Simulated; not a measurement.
BiPd2Pb: the relaxed cell by functional

The starting cell is an entry of the Crystallography Open Database (1979):

```
Bi Pd Pb
1.0
     3.58550   -4.33850    0.00000
     3.58550    4.33850    0.00000
    -1.74681    0.00000    5.29427
Bi Pd Pb
2 4 2
Cartesian
  1.0019 -1.9436 3.0707
  1.0019 1.9436 3.0707
  6.0843 0.0000 2.4460
  3.1267 0.0000 2.4989
  2.7737 2.1172 0.6565
  2.7737 -2.1172 0.6565
  0.8605 0.0000 0.0000
  4.5582 0.0000 0.1165
```

Atoms and cell were relaxed at zero pressure with plane-wave PAW DFT (one set of PAW datasets, made under PBE, for all functionals; 420 eV; 4×4×4 Γ-centred mesh, fermi-dirac occupations of width 0.100 eV; no spin polarisation, no spin-orbit coupling, no dispersion correction), keeping the symmetry (Cm, No. 8).

What cells and energies do LDA, PBEsol, PBE give?

The relaxed conventional cells:

```csv
functional,a (Å),b (Å),c (Å),β (°),volume (Å³/atom),formation energy (eV/atom)
LDA,7.112,8.625,5.504,108.33,20.03,-0.299
PBEsol,7.160,8.750,5.545,108.32,20.61,-0.299
PBE,7.303,8.942,5.632,108.35,21.82,-0.283
the entry,7.171,8.677,5.575,108.26,20.59,–
```

LDA gives the smallest volume and PBE the largest, 8.9 % more, the usual order, since LDA overbinds and PBE's gradient terms loosen the lattice. Against the entry's volume: LDA -2.7 %, PBEsol +0.1 %, PBE +6.0 %; PBEsol comes nearest. The formation energies span 0.02 eV an atom.

Caveats: each relaxation keeps the start's symmetry, so a distorted cell may lie lower; computed cells are at 0 K with fixed nuclei, while the entry holds thermal expansion, often some tenths of a per cent in volume and more in soft crystals; no spin-orbit coupling, which moves formation energies of heavy elements; formation energies are at zero smearing against the elements' usual phases under the same functional, gases as free molecules, uncorrected.

Timing: 4 timed runs behind this (inputs of 8 atoms) took 2.1 to 2.3 min of wall time each, on 2 threads of Arm Neoverse V1. Launch command: `dft run input.yaml --threads 2 --pin off --max-ram 5632MiB --backend cpu --events-out ev --progress --plain --runs-dir out`. The hosts were shared with other jobs. The program was a development build.
